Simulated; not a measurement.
# Calculation log, MoS2 (R3m) (effective masses from band slopes)

Level of theory: r²SCAN, all-electron LAPW, scalar-relativistic.

Cell and atoms were relaxed beforehand by PAW with this functional.

The run reads the converged density of an earlier one (folder ck) and closes the SCF again from it before it solves the listed points.

Command:

```sh
dft run input.yaml --threads 2 --pin off --max-ram 6144MiB --backend cpu --events-out ev --progress --plain --runs-dir out
```

Input:

```yaml
crystal:
  lattice:
    - [1.5925535465, 0.91946121877, 6.49778476351]
    - [-1.5925535465, 0.91946121877, 6.49778476351]
    - [0.0, -1.83892243754, 6.49778476351]
  atoms:
    - { symbol: Mo, position: [0.000105500308, 0.000105500308, 0.000105500308] }
    - { symbol: S, position: [0.253820072929, 0.253820072929, 0.253820072929] }
    - { symbol: S, position: [0.413074426763, 0.413074426763, 0.413074426763] }
kpoints:
  mp_grid: { grid: [8, 8, 8] }
scf:
  occupations: { method: fixed }
hamiltonian:
  xc: r2scan
  pseudopotentials: { kind: all_electron, lapw: { basis_error: 0.001 } }
output:
  eigenstates:
    kpoints:
      - [0.166666667, -0.5, -0.166666667]
      - [0.167933981, -0.501267314, -0.166666667]
      - [0.169201294, -0.502534628, -0.166666667]
      - [0.171735922, -0.505069255, -0.166666667]
      - [0.165399353, -0.498732686, -0.166666667]
      - [0.164132039, -0.497465372, -0.166666667]
      - [0.161597411, -0.494930745, -0.166666667]
      - [0.167398351, -0.499268316, -0.168130035]
      - [0.168130035, -0.498536632, -0.169593403]
      - [0.169593403, -0.497073264, -0.172520139]
      - [0.165934983, -0.500731684, -0.165203299]
      - [0.165203299, -0.501463368, -0.163739931]
      # ... 92 further points ...
      - [-0.483305331, -0.483305331, -0.489513876]
      - [-0.495860531, -0.497323899, -0.497859529]
      - [-0.491721062, -0.494647798, -0.495719058]
      - [-0.483442124, -0.489295596, -0.491438115]
    de_dk: true
    e_range: [-3, 4.153286293092]
checkpoint:
  read: ck
```

Output (shortened where marked):

```
Warning: RAYON_NUM_THREADS=2 ignored (pool sized by the plan → 2); use --threads N
LAPW: plane waves up to 8.288 Å⁻¹, error target 1.0e-3 eV per atom; small_component_spin mean_spin; S in spheres of 1.068 Å, 14 of its electrons in bands, Dirac shells []; Mo in spheres of 1.339 Å, 30 of its electrons in bands, ...
Engine: dft, x86_64-unknown-linux-gnu
Pseudopotentials: kind: all_electron
Pseudopotential: Mo, LAPW, valence charge 30, lapw/all_electron/scalar/gaussian/Mo, Koelling and Harmon's equation, gaussian nucleus
Pseudopotential: S, LAPW, valence charge 14, lapw/all_electron/scalar/gaussian/S, Koelling and Harmon's equation, gaussian nucleus
Functional definition: r2SCAN
  parameter k0 = 0.174
  parameter k1 = 0.065
  parameter a1 = 4.9479
  exchange = r2scan_x(k0 = k0, k1 = k1, a1 = a1)
  correlation = r2scan_c
davidson cushion auto → on  (no smearing: the cushion is to keep the highest requested band from converging to the state above it; pin scf.eigensolver.cushion to override)
Crystal: 3 atoms, lattice volume = 57.088 Å³
Basis set: ecut = 261.68665345407686 eV, 539 PW (Γ), FFT grids on a1−a3, a2−a3, a3, exchange–correlation at level 3
Bands: 35, of which v1, the nominal top of the filled ones, is band 29 counted from 1 (28 counted from 0)
Symmetry: 6 space group operations
Space group: R3m (ITA 160), of the structure as read, at distance tolerance 3.9e-5 Å
k-points: 65 of 512 (time reversal used)
Non-local potential: Mo, projectors of the file, none
Non-local potential: S, projectors of the file, none
Initial density: read from a saved state, or passed on in memory by an earlier SCF of this step, an earlier step, the calling program or the single point that the run made first
Stability of the state it starts from, as read at its close in the unpolarized treatment: not read negative (Ritz values of 1 − χ₀K, real part plus size of imaginary part, from 0.98 to 0.99, by its mixing steps under the symmetry ...
Initial wavefunctions: plane waves of lowest kinetic energy (no species holds an atomic orbital)
Functional: x = r2scan, c = r2scan; τ floored in thin density (d = 2e-4 eV/Å³)
iter 1 solved again at ethr=3.24e-8 eV; its pass at ethr=1.00e-1 eV (dr2=1.88e-5 eV) is discarded
SCF iter   1: F=—  HF=-131930.550360 eV  |F-HF|=—  |Δ(HF+E_count)|=         —  Δρ=1.30e-7  dr2=2.53e-11  dr2_τ=2.66e-9  ethr=3.24e-8  ⟨swp⟩=5.3  Hψ=20065  notcnv=0
the basis was enlarged: its passes take 12.1 MiB over the memory plan, 2 of 2 planned eigensolver slots
eigensolver tolerance schedule: the retry pair's looser diagonalisation over-reported the residual by 741615.24 of it (diagonalisation noise at 0.32 of the residual, at the tolerance the schedule requests for it); recorded, not ...
preconditioner: auto → Resta (q_TF=auto, 2.736 Å⁻¹)  ε∞=5.1  [insulator: Δε(μ)=1.335 eV  Ē_g=10.255 eV  n_scr=22 (ndim 8)  ℏωp=20.9 eV  f_vac=0.180  ε∞_Penn≈5.1]
SCF iter   2: F=—  HF=-131930.550360 eV  |F-HF|=—  |Δ(HF+E_count)|=   6.76e-8  Δρ=1.57e-7  dr2=1.95e-11  dr2_τ=1.80e-9  ethr=5.61e-12 (applied; sched 1.00e-12)  ⟨swp⟩=5.0  Hψ=10394  notcnv=0
SCF iter   3: F=—  HF=-131930.550360 eV  |F-HF|=—  |Δ(HF+E_count)|=  5.82e-11  Δρ=5.20e-8  dr2=6.09e-12  dr2_τ=4.37e-10  ethr=8.58e-12 (applied; sched 1.00e-12)  ⟨swp⟩=2.0  Hψ=6760  notcnv=0
SCF iter   4: F=—  HF=-131930.550360 eV  |F-HF|=—  |Δ(HF+E_count)|=  3.20e-10  Δρ=3.98e-8  dr2=2.22e-12  dr2_τ=2.56e-10  ethr=8.58e-12 (applied; sched 1.00e-12)  ⟨swp⟩=2.0  Hψ=6760  notcnv=0
SCF iter   5: F=—  HF=-131930.550360 eV  |F-HF|=—  |Δ(HF+E_count)|=  2.04e-10  Δρ=2.18e-8  dr2=7.22e-13  dr2_τ=6.50e-11  ethr=8.58e-12 (applied; sched 1.00e-12)  ⟨swp⟩=2.0  Hψ=6760  notcnv=0
SCF iter   6: F=—  HF=-131930.550360 eV  |F-HF|=—  |Δ(HF+E_count)|=  1.16e-10  Δρ=1.39e-8  dr2=2.92e-13  dr2_τ=2.81e-11  ethr=8.58e-12 (applied; sched 1.00e-12)  ⟨swp⟩=2.0  Hψ=6760  notcnv=0
SCF iter   7: F=-131930.550360 eV  HF=-131930.550360 eV  |F-HF|=8.73e-11  |Δ(HF+E_count)|=    0.00e0  Δρ=5.93e-9  dr2=4.16e-14  dr2_τ=5.34e-12  ethr=8.58e-12 (applied; sched 1.00e-12)  ⟨swp⟩=2.0  Hψ=6760  notcnv=0
SCF 1 converged in 7 iterations: F = -131930.550360 eV  dr2 = 4.16e-14
NSCF: frozen V_eff on 108 k-points
SCF converged after 7 iterations
Free energy (F): -131930.550360 eV
Harris-Foulkes:  -131930.550360 eV  (|F-HF|=8.73e-11)
Internal energy: -131930.550360 eV  (E = F + TS)
E sigma→0 (E₀):  -131930.550360 eV
Fermi energy:    10.894876 eV
--- Per-component energies (eV) ---
  E_band       = -7005.861020
  E_kinetic    = 136018.600443
  E_xc         = -4793.625190
  E_electrostatic = -263155.525613  (all electrons and nuclei)
  E_smearing   = -0.000000  (= −TS)
  E_closure    = 0.000000  (closes the sum)
  Σ components = -131930.550360   (vs F -131930.550360, Δ=0.00e0)
  Basis errors (estimates in eV, not in F): energy 8.7e-4 per atom: plane waves 8.2e-4 (4.4e-4 summed), levels above the bands 0.0e0, relativity 1.4e-7, radial functions 4.8e-5, core shells 3.5e-7; eigenvalues (radial functions ...
```

Self-consistency was reached.

**Band extrema**

Band extrema of a crystal from Kohn-Sham levels and slopes, searched on the fine mesh and refined; masses in electron masses from slopes a step away, negative for holes; Cartesian axes as in the input; principal masses of single bands.

```json
{
 "Fine mesh": "12, 12, 12",
 "Band gap": "1.153 eV",
 "Least direct gap on mesh": "1.76 eV"
}
```

```csv
side,point,k a (r.l.u.),k b (r.l.u.),k c (r.l.u.),valleys,level (eV over the valence top),mass light (mₑ),mass middle (mₑ),mass heavy (mₑ)
conduction,general,0,0.177,-0.177,6,1.27,0.6565,0.6673,0.9507
valence,T,-0.5,-0.5,-0.5,1,0,-0.7942,-0.896,-0.8961
```

Masses along directions:

Branches counted from each extremum; the finite step makes the lightest masses up to 3 per cent heavy.

* Fine mesh: 12, 12, 12

```
      side    point  k a (r.l.u.)  k b (r.l.u.)  k c (r.l.u.)  direction  number  level from its edge (eV)  band mass (mₑ)
conduction  general             0         0.177        -0.177          x       1                         0          0.8532
conduction  general             0         0.177        -0.177          y       1                         0          0.7112
conduction  general             0         0.177        -0.177          z       1                         0          0.6684
conduction  general             0         0.177        -0.177        x+y       1                         0          0.9208
conduction  general             0         0.177        -0.177        x-y       1                         0          0.6702
conduction  general             0         0.177        -0.177        x+z       1                         0          0.7669
conduction  general             0         0.177        -0.177        y+z       1                         0          0.6974
   valence        T          -0.5          -0.5          -0.5          x       1                         0         -0.8961
   valence        T          -0.5          -0.5          -0.5          y       1                         0         -0.8961
   valence        T          -0.5          -0.5          -0.5          z       1                         0         -0.7943
   valence        T          -0.5          -0.5          -0.5        x+y       1                         0         -0.8961
   valence        T          -0.5          -0.5          -0.5        x+z       1                         0         -0.8418
   valence        T          -0.5          -0.5          -0.5        y+z       1                         0         -0.8425
   valence        T          -0.5          -0.5          -0.5      x+y+z       1                         0         -0.8591
```

Limits of these numbers: no spin-orbit coupling on heavy atoms; semilocal gaps are low, and what follows the gap (onsets, screening, light masses) shifts with it; no dispersion correction, so the spacing and stiffness between layers or molecules are poor.

Cost: 21 s on 2 threads of Intel(R) Xeon(R) 6975P-C (Granite Rapids), on a shared host, peak memory 0.54 GiB.
